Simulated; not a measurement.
Computed with DFT PBE, scalar-relativistic, plane waves, PAW. Settings: cutoff 420 eV, Γ-centred meshes spaced at most about 0.3 Å⁻¹, and about 0.25 Å⁻¹ or finer for metals (2π included), Gaussian smearing. Collinear spin in cells that started with moments and kept them past the coarse steps, no spin elsewhere.

Temperature and zero-point effects are left out.

Two relaxed structures of AlO2:

A. (site moments O 0.7, 0.2 μB)

```yaml
crystal:
  lattice:
    - [2.74226, 0.00000, 0.00000]
    - [0.00000, 2.74226, 0.00000]
    - [0.00000, 0.00000, 3.70176]
  atoms:
    - { symbol: Al, position: [0.00000, 0.00000, 0.50000] }
    - { symbol: O, position: [0.00000, 0.00000, 0.00000] }
    - { symbol: O, position: [0.50000, 0.50000, 0.50000] }
```

B. (site moments O 0.3, 0.6 μB)

```yaml
crystal:
  lattice:
    - [3.54582, 0.00000, 0.00000]
    - [0.00000, 1.74602, 2.55661]
    - [0.00000, -1.74602, 2.55661]
  atoms:
    - { symbol: Al, position: [0.00000, 0.00020, 0.00020] }
    - { symbol: O, position: [0.00000, 0.63983, 0.63983] }
    - { symbol: O, position: [0.50000, 0.08217, 0.08217] }
```

**Question.** Which form is favoured at zero pressure, and by what margin per atom?

**Answer.** B is lower, by 46 meV/atom. A has space group P4/mmm (No. 123), 9.3 Å³/atom and no gap on its mesh; B has space group Amm2 (No. 38), 10.6 Å³/atom and no gap. Counting O atoms around Al (those within 1.25 times the shortest such distance or 1.15 times the sum of covalent radii), A has Al 6 and B has Al 5. The lower one is the more open, so pressure narrows the difference. Both come from invented guesses. A third cell relaxed alike, in Pnma (a cell as deposited in COD), lies 125 meV/atom below the lower of the two.

Another magnetic order may lie lower. With atoms moved at random, Amm2 came back. Other cells relaxed within their symmetry can be saddle points.

B is favoured over A, but neither is the ground state, since the Pnma cell lies well below both. With aluminium at its usual trivalent limit, this composition leaves the oxide sublattice short of electrons. The missing charge appears as holes in the O 2p states, which explains both the moments on oxygen and the absence of a gap. In each structure the larger moment sits on the oxygen with fewer Al neighbours, where the weaker cation potential leaves the 2p levels higher. The spread of the hole over both oxygen sites, and with it the metallic character, may be exaggerated by a semilocal functional.

A's higher energy probably reflects its edge-sharing octahedra, which bring Al ions within 2.74226 Å of each other; B keeps them further apart despite its lower Al coordination. Neither cell contains a peroxide bond, which would fill the holes by pairing oxygens, and this suggests one way for a competing structure to gain energy. Stability against decomposition into Al2O3 and oxygen remains untested.

Timing: 3 of the runs behind this (PBE cell relaxation; inputs of 3 to 12 atoms) took 60 s to 7.1 min of wall time each, on one thread of Intel Xeon Platinum 8375C (Ice Lake). Launch command: `dft run input.yaml --threads 1 --pin off --max-ram 2560MiB --backend cpu --events-out ev --progress --plain --runs-dir out`. The hosts were shared, so the times are rough. The program was a development build.
